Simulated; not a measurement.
K$_{3}$Cd: what symmetry allows forces and stress to be

```
CELL_PARAMETERS angstrom
5.95290 0.00000 0.00000
0.00000 5.95290 0.00000
0.00000 0.00000 5.95290
ATOMIC_POSITIONS crystal
K 0.00000 0.50000 0.50000
K 0.50000 0.00000 0.53780
K 0.50000 0.50000 0.00000
Cd 0.00000 0.00000 0.00000
```

Method: DFT PBE, scalar-relativistic, plane waves, PAW.

Settings: cutoff 420 eV, Γ-centred mesh 6×6×6 on the computed 4-atom cell, Gaussian smearing of 0.10 eV; no spin polarisation.

This distorted cell has space group Pmm2, with 4 operations.

Without a calculation: in which directions can each atom feel a force?

A force must be left unchanged by every operation that keeps its atom in place, so it lies in the space that those operations leave fixed. Atoms that the group maps onto each other feel forces of one size.
| atom | site symmetry | operations at the site | equivalent to atom | allowed force (Cartesian) |
| --- | --- | --- | --- | --- |
| K1 | mm2 | 4 | 1 | along (0.00, 0.00, 1.00) |
| K2 | mm2 | 4 | 2 | along (0.00, 0.00, 1.00) |
| K3 | mm2 | 4 | 3 | along (0.00, 0.00, 1.00) |
| Cd4 | mm2 | 4 | 4 | along (0.00, 0.00, 1.00) |

That leaves 4 independent force components of 12, tied by 1 condition that the forces sum to zero, so 3 remain. A relaxation in this cell that keeps the symmetry moves the atoms in these directions alone.

And the stress tensor?

It must be invariant under the point group, which leaves 3 independent components: yz, xz, xy vanish.

Do the computed values obey this?

Yes. Forces (eV/Å):
```
K1   0.000  0.000 -0.027
K2   0.000  0.000 -0.108
K3   0.000  0.000  0.112
Cd4  0.000  0.000  0.023
```

Stress (GPa, compression positive, xx yy zz yz xz xy): -0.01 0.01 0.00 0.00 0.00 0.00. The program imposes the same operations on density, forces and stress, so this confirms the analysis and is no independent test of the calculation.

Time and hardware: the PBE single point behind this (4 atoms in its input) took 56 s (wall time) on one thread (processor not recorded). Launch command: `dft run input.yaml --threads 1 --pin off --max-ram 1331MiB --backend cpu --events-out ev --progress --plain --runs-dir out`. The program was a development build.
